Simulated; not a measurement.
# ThSi2 (P6/mmm): reference runs

How does ThSi2 come out in PBE? The cell is run as given and disturbed.

Everything below comes from runs of the program. Logs are shortened: lines on timing, memory, paths and dates and some standing lists are left out, and cuts for length are marked.

## Step 1: The structure

The structure is hexagonal, space group P6/mmm (No. 191). The conventional cell has a = 3.985 Å, b = 3.985 Å, c = 4.220 Å, α = 90.00°, β = 90.00°, γ = 120.00°. Around Th (site symmetry 6/mmm) lie 12 Si at 3.12 Å. Around Si (site symmetry -6m2) lie 3 Si at 2.30 Å.

## Step 2: Single point, PBE

input.yaml reads:

```yaml
crystal:
  lattice:
    - [3.985, 0.0, 0.0]
    - [-1.9925, 3.4511112341, 0.0]
    - [0.0, 0.0, 4.22]
  atoms:
    - { symbol: Th, position: [0.0, 0.0, 0.0] }
    - { symbol: Si, position: [0.6666666667, 0.3333333333, 0.5] }
    - { symbol: Si, position: [0.3333333333, 0.6666666667, 0.5] }
kpoints:
  mp_grid: { grid: [8, 8, 6] }
scf:
  occupations: { method: fermi_dirac, width: 0.05 }
hamiltonian:
  xc: pbe
  pseudopotentials: { kind: all_electron, lapw: { basis_error: 0.001 } }
output:
  forces: true
  stress: true
  eigenvalues: true
  populations: true
```

Potentials or basis: all-electron LAPW, scalar-relativistic.

The run is started by

```sh
> dft run input.yaml --threads 4 --pin off --max-ram 12288MiB --backend cpu --events-out ev --progress --plain --runs-dir out
```

Log:

```text
Warning: RAYON_NUM_THREADS=4 ignored (pool sized by the plan → 4); use --threads N
Th: projections on atomic orbitals take those of the free atom 1s2 2s2 2p6 3s2 3p6 3d10 4s2 4p6 4d10 4f14 5s2 5p6 5d10 5f0 6s2 6p6 6d2 7s2, of charge +0.00 (hamiltonian.pseudopotentials.projection_atoms)
Si: projections on atomic orbitals take those of the free atom 1s2 2s2 2p6 3s2 3p2, of charge +0.00 (hamiltonian.pseudopotentials.projection_atoms)
LAPW: plane waves up to 7.848 Å⁻¹, error target 1.0e-3 eV per atom; small_component_spin mean_spin; Si in spheres of 1.150 Å, 12 of its electrons in bands, Dirac shells []; Th in spheres of 1.412 Å, 44 of its electrons in bands, Dirac shells [] (how accurate: hamiltonian.pseudopotentials.lapw.basis_error, Limitations)
Engine: dft, x86_64-unknown-linux-gnu
Pseudopotentials: kind: all_electron
Pseudopotential: Th, LAPW, valence charge 44, lapw/all_electron/scalar/gaussian/Th, Koelling and Harmon's equation, gaussian nucleus
Pseudopotential: Si, LAPW, valence charge 12, lapw/all_electron/scalar/gaussian/Si, Koelling and Harmon's equation, gaussian nucleus
Functional definition: PBE
  parameter kappa = 0.804
  parameter beta = 0.06672455060314922
  exchange = pbe_x(kappa = kappa, mu = beta*pi^2/3)
  correlation = pbe_c(beta = beta)
Crystal: 3 atoms, lattice volume = 58.036 Å³
Basis set: ecut = 234.67867235532444 eV, 455 PW (Γ), exchange–correlation at level 2
Bands: 41, of which v1, the nominal top of the filled ones, is band 34 counted from 1 (33 counted from 0)
Symmetry: 24 space group operations
Space group: P6/mmm (ITA 191), of the structure as read, at distance tolerance 3.9e-5 Å
k-points: 40 of 384
Non-local potential: Th, projectors of the file, none
Non-local potential: Si, projectors of the file, none
Initial density: superposition of atomic densities (chi_scale 0.1, normalization cell, long waves kept (reshape's long-wave potential 0.00 eV rms))
Initial wavefunctions: plane waves of lowest kinetic energy (no species holds an atomic orbital)
Functional: x = pbe(κ = 0.804, μ = 0.2195149727645171), c = pbe(β = 0.06672455060314922)
iter 1 solved again at ethr=6.03e-4 eV; its pass at ethr=1.00e-1 eV (dr2=4.10e-1 eV) is discarded
SCF iter   1: F=—  HF=-735089.202000 eV  |F-HF|=—  |Δ(HF+E_count)|=         —  Δρ=1.98e-2  dr2=4.12e-1  ethr=6.03e-4  ⟨swp⟩=2.2  Hψ=10393  notcnv=0
preconditioner: auto → Kerker (q_TF=auto, 2.801 Å⁻¹)  [metal: Δε(μ)=0.012 eV  Ē_g=11.054 eV  σ=0.050 eV  W_gap=0.06  n_scr=20 (ndim 8)  ℏωp=20.7 eV  f_vac=0.000  D(μ)=1.79/eV (n_scr^D=20)]
SCF iter   2: F=—  HF=-735089.170705 eV  |F-HF|=—  |Δ(HF+E_count)|=   3.13e-2  Δρ=1.54e-2  dr2=3.36e-1  ethr=6.03e-4  ⟨swp⟩=2.0  Hψ=4915  notcnv=0
iter 3 solved again at ethr=6.77e-6 eV; its pass at ethr=4.95e-4 eV (dr2=4.60e-3 eV) is discarded
SCF iter   3: F=—  HF=-735089.108458 eV  |F-HF|=—  |Δ(HF+E_count)|=   6.22e-2  Δρ=2.48e-3  dr2=4.56e-3  ethr=6.77e-6  ⟨swp⟩=2.4  Hψ=8226  notcnv=0
SCF iter   4: F=—  HF=-735089.097494 eV  |F-HF|=—  |Δ(HF+E_count)|=   1.10e-2  Δρ=1.45e-3  dr2=9.20e-4  ethr=6.70e-6  ⟨swp⟩=3.0  Hψ=5168  notcnv=0
SCF iter   5: F=—  HF=-735089.097531 eV  |F-HF|=—  |Δ(HF+E_count)|=         —  Δρ=4.81e-4  dr2=1.93e-4  ethr=1.35e-6  ⟨swp⟩=3.0  Hψ=4901  notcnv=0
the basis was enlarged: its passes take 174.4 KiB over the memory plan, 4 of 4 planned eigensolver slots
SCF iter   6: F=—  HF=-735089.097080 eV  |F-HF|=—  |Δ(HF+E_count)|=   4.52e-4  Δρ=2.44e-4  dr2=5.35e-5  ethr=2.83e-7  ⟨swp⟩=2.9  Hψ=4871  notcnv=0
SCF iter   7: F=—  HF=-735089.097075 eV  |F-HF|=—  |Δ(HF+E_count)|=   5.19e-6  Δρ=1.06e-4  dr2=1.57e-5  ethr=7.87e-8  ⟨swp⟩=2.0  Hψ=4785  notcnv=0
SCF iter   8: F=—  HF=-735089.097070 eV  |F-HF|=—  |Δ(HF+E_count)|=   4.67e-6  Δρ=1.63e-5  dr2=1.55e-7  ethr=2.31e-8  ⟨swp⟩=2.8  Hψ=4839  notcnv=0
SCF iter   9: F=-735089.097070 eV  HF=-735089.097070 eV  |F-HF|=1.96e-8  |Δ(HF+E_count)|=   3.49e-8  Δρ=4.87e-6  dr2=1.90e-8  ethr=2.28e-10  ⟨swp⟩=3.0  Hψ=4944  notcnv=0
SCF 1 converged in 9 iterations: F = -735089.097070 eV  dr2 = 1.90e-8
SCF converged after 9 iterations
Free energy (F): -735089.097070 eV
Harris-Foulkes:  -735089.097070 eV  (|F-HF|=1.96e-8)
Internal energy: -735089.086068 eV  (E = F + TS)
E sigma→0 (E₀):  -735089.091569 eV
Entropy (-TS):   -0.011002 eV (-3.667 meV/atom)
Fermi energy:    17.861166 eV
--- Per-component energies (eV) ---
  E_band       = -7632.851175
  E_kinetic    = 874722.051809
  E_xc         = -13579.433460
  E_electrostatic = -1596231.704417  (all electrons and nuclei)
  E_smearing   = -0.011002  (= −TS)
  E_closure    = 0.000000  (closes the sum)
  E_atoms      = -735069.296409  (free atoms, spherical and without spin; not in F)
  Σ components = -735089.097070   (vs F -735089.097070, Δ=0.00e0)
  Basis errors (estimates in eV, not in F): energy 5.7e-4 per atom: plane waves 5.2e-4 (3.0e-4 summed), levels above the bands 3.3e-27, relativity 3.0e-8, radial functions 4.7e-5, core shells 2.1e-9; eigenvalues (radial functions only) 2.5e-6; not estimated: angular momenta, meshes, grids; target (lapw.basis_error) 1.0e-3; muffin-tin radii Si 1.150 Å, Th 1.412 Å
--- Forces (eV/Å), atoms counted from 1 ---
  atom   1  Th    -0.00000000     0.00000000     0.00000000
  atom   2  Si     0.00000000     0.00000000     0.00000000
  atom   3  Si     0.00000000    -0.00000000     0.00000000
  max |Σ_I F_I| component: 1.73e-18 eV/Å
--- Stress (GPa, compression-positive) ---
        9.106481       0.000000      -0.000000
       -0.000000       9.106481      -0.000000
       -0.000000      -0.000000       2.565143
  P = ⅓ Tr σ = 6.9260 GPa (69.260 kbar)
--- Band table (eV; the first three rows and the last of 40) ---
  k-point 0: bands = ["-304.0724", "-304.0713", "-304.0537", "-304.0537", "-304.0502", "-304.0502", "-304.0490", "-257.3400", "-165.1387", "-165.1387", "-165.1285", "-116.2503", "-116.2423", "-72.3071", "-72.3071", "-72.2798", "-72.2798", "-72.2559", "-72.2509", "-65.7511", "-65.7511", "-65.7488", "-65.7427", "-65.7427", "-21.3684", "0.4818", "0.8939", "0.8939", "5.6326", "14.3751", "14.3751", "15.5145", "15.5608", "16.3942", "18.2206", "18.2206", "19.6337", "19.6337", "20.7869", "20.7869", "21.0744"]
  k-point 1: bands = ["-304.0724", "-304.0713", "-304.0537", "-304.0537", "-304.0502", "-304.0502", "-304.0490", "-257.3400", "-165.1387", "-165.1387", "-165.1285", "-116.2503", "-116.2423", "-72.3071", "-72.3071", "-72.2798", "-72.2798", "-72.2559", "-72.2509", "-65.7511", "-65.7511", "-65.7487", "-65.7427", "-65.7427", "-21.3652", "0.2629", "0.9066", "0.9066", "6.0913", "14.0722", "14.4892", "14.4892", "16.5901", "16.7520", "17.7010", "17.7010", "19.2658", "19.2658", "20.5819", "20.7023", "20.7023"]
  k-point 2: bands = ["-304.0724", "-304.0713", "-304.0537", "-304.0537", "-304.0502", "-304.0502", "-304.0490", "-257.3400", "-165.1387", "-165.1387", "-165.1285", "-116.2503", "-116.2423", "-72.3071", "-72.3071", "-72.2798", "-72.2798", "-72.2559", "-72.2509", "-65.7511", "-65.7511", "-65.7487", "-65.7427", "-65.7427", "-21.3589", "-0.1104", "0.9322", "0.9322", "7.0712", "12.5555", "14.7599", "14.7599", "16.9489", "16.9489", "17.1673", "18.1106", "18.5232", "18.5232", "19.2987", "20.6565", "20.6565"]
  k-point 39: bands = ["-304.0724", "-304.0713", "-304.0537", "-304.0537", "-304.0502", "-304.0502", "-304.0490", "-257.3400", "-165.1387", "-165.1387", "-165.1285", "-116.2469", "-116.2457", "-72.3095", "-72.2958", "-72.2911", "-72.2774", "-72.2537", "-72.2530", "-65.7511", "-65.7510", "-65.7486", "-65.7427", "-65.7427", "-21.3090", "0.2237", "0.2273", "0.4602", "8.1267", "9.0878", "13.6299", "15.2337", "15.8368", "18.8678", "18.9471", "19.7922", "20.0706", "20.1044", "20.2429", "20.7456", "21.2890"]
--- Löwdin populations: 3 sites ---
  site symbol       q [e]
     0     Th     89.9311
     1     Si     13.9504
     2     Si     13.9504
  spilling = 0.001425 (of n_electrons = 118.000000)
```

Wall time 4.7 s (4 threads of Intel Xeon 6975P-C (Granite Rapids), shared host); peak memory 0.41 GiB.

What came out:

* Free energy: -735089.0971 eV
* Pressure: 6.9 GPa
* Band gap on the k mesh: none (metal or under the smearing width)

Caveat: spin-orbit coupling is left out, which moves the levels of the heavy elements.

## Step 3: Single point, PBE (atoms moved at random, drawn with an rms of 0.05 Å)

input.yaml: that of step 2 with these lines changed.

```diff
@@ -6,5 +6,5 @@
   atoms:
-    - { symbol: Th, position: [0.0, 0.0, 0.0] }
-    - { symbol: Si, position: [0.6666666667, 0.3333333333, 0.5] }
-    - { symbol: Si, position: [0.3333333333, 0.6666666667, 0.5] }
+    - { symbol: Th, position: [-0.002707, -0.013068, -0.010658] }
+    - { symbol: Si, position: [0.673873, 0.329914, 0.497249] }
+    - { symbol: Si, position: [0.341007, 0.671083, 0.494944] }
 kpoints:
```

Potentials or basis: all-electron LAPW, scalar-relativistic.

The run is started by

```sh
> dft run input.yaml --threads 4 --pin off --max-ram 12288MiB --backend cpu --events-out ev --progress --plain --runs-dir out
```

Log:

```text
Warning: RAYON_NUM_THREADS=4 ignored (pool sized by the plan → 4); use --threads N
Th: projections on atomic orbitals take those of the free atom 1s2 2s2 2p6 3s2 3p6 3d10 4s2 4p6 4d10 4f14 5s2 5p6 5d10 5f0 6s2 6p6 6d2 7s2, of charge +0.00 (hamiltonian.pseudopotentials.projection_atoms)
Si: projections on atomic orbitals take those of the free atom 1s2 2s2 2p6 3s2 3p2, of charge +0.00 (hamiltonian.pseudopotentials.projection_atoms)
LAPW: plane waves up to 7.990 Å⁻¹, error target 1.0e-3 eV per atom; small_component_spin mean_spin; Si in spheres of 1.137 Å, 12 of its electrons in bands, Dirac shells []; Th in spheres of 1.395 Å, 44 of its electrons in bands, Dirac shells [] (how accurate: hamiltonian.pseudopotentials.lapw.basis_error, Limitations)
Engine: dft, x86_64-unknown-linux-gnu
Pseudopotentials: kind: all_electron
[... 62 lines left out ...]
  k-point 2: bands = ["-304.0719", "-304.0708", "-304.0534", "-304.0533", "-304.0505", "-304.0492", "-304.0485", "-257.3398", "-165.1387", "-165.1384", "-165.1283", "-116.2496", "-116.2416", "-72.3085", "-72.3043", "-72.2798", "-72.2781", "-72.2552", "-72.2501", "-65.7511", "-65.7510", "-65.7486", "-65.7428", "-65.7423", "-21.3594", "-0.1135", "0.9281", "0.9336", "7.0717", "12.5555", "14.6709", "14.8395", "16.8736", "17.0249", "17.1588", "18.1094", "18.5043", "18.5464", "19.2982", "20.6463", "20.6607"]
  k-point 195: bands = ["-304.0719", "-304.0708", "-304.0534", "-304.0533", "-304.0505", "-304.0492", "-304.0485", "-257.3398", "-165.1387", "-165.1384", "-165.1283", "-116.2473", "-116.2438", "-72.3097", "-72.2971", "-72.2872", "-72.2767", "-72.2537", "-72.2515", "-65.7510", "-65.7509", "-65.7486", "-65.7429", "-65.7424", "-21.3138", "0.0693", "0.1770", "0.7472", "7.5237", "10.5557", "13.0454", "14.1169", "16.2032", "17.5182", "19.8193", "20.0823", "20.2172", "20.4432", "20.4938", "20.7585", "21.2915"]
--- Löwdin populations: 3 sites ---
  site symbol       q [e]
     0     Th     89.9320
     1     Si     13.9500
     2     Si     13.9498
  spilling = 0.001426 (of n_electrons = 118.000000)
```

Wall time 26 s (4 threads of Intel Xeon 6975P-C (Granite Rapids), shared host); peak memory 0.83 GiB.

What came out:

```yaml
Free_energy: -735089.0802 eV
Pressure: 7.1 GPa
Largest_force: 0.480 eV/Å
Band_gap_on_the_k_mesh: none (metal or under the smearing width)
```

Forces on the atoms (eV/Å):
```
Th   0.075  0.258  0.346
Si  -0.179  0.183 -0.188
Si   0.105 -0.441 -0.158
```

Caveat: spin-orbit coupling is left out, which moves the levels of the heavy elements.
